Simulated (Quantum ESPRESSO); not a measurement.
**SmSb under changes of volume**

One of the cells (30.782 Å³/atom); the others are scaled copies at fixed shape and fractional positions:

```
CELL_PARAMETERS angstrom
0.00000 3.13400 3.13400
3.13400 0.00000 3.13400
3.13400 3.13400 0.00000
ATOMIC_POSITIONS crystal
Sm 0.50000 0.50000 0.50000
Sb 0.00000 0.00000 0.00000
```

| Quantity | Value |
| --- | --- |
| Program | Quantum ESPRESSO 7.5 |
| Functional | PBEsol |
| Potentials or basis | SSSP 1.3 efficiency PBE |
| Cutoff | 748 eV |
| Density cutoff | 5987 eV |
| k mesh | 7 × 7 × 7 |
| Occupations | fermi-dirac, width 0.05 eV |
| Spin | collinear spin, ferromagnetic start |
| Starting moments | [5.0, 0.0] μB |

```csv
volume (Å³/atom),energy over the lowest point (meV/atom),pressure (GPa)
28.935,26.55,4.2
29.551,13.28,2.9
30.166,4.73,1.8
30.782,0.44,0.7
31.398,0.00,-0.3
32.013,3.02,-1.1
32.629,?,?
```

Question: What does the run at 32.629 Å³/atom give?

Answer: Energy over the lowest point 9.17 meV/atom; pressure -1.9 GPa.

Worked out: A Birch-Murnaghan fit of order 3 (a polynomial in V^(-2/3)) to the other rows has its minimum at 31.16 Å³/atom with B0 = V·E''(V) = 48 GPa and B' = 4.1. It gives 9.19 meV/atom at 32.629 Å³/atom, against the run's 9.17, and -dE/dV = -2.0 GPa, against -1.9.

Energies are extrapolated to zero smearing.

Caveats: the potentials were made for another functional, which shifts forces and pressure; the magnetic or orbital state may not be the lowest; without U or exact exchange the f levels are misplaced, which can close gaps and shift moments and volumes.

Timing: 7 timed runs behind this (PBEsol single point; inputs of 2 atoms) needed 91 s to 2 min of wall time each (median 1.8 min), on 2 MPI ranks of Arm Neoverse V2. Launch command: `OMP_NUM_THREADS=1 mpirun -n 2 pw.x -nk 2 -in pw.in > pw.out`. The hosts were shared with other jobs, which can slow a run.
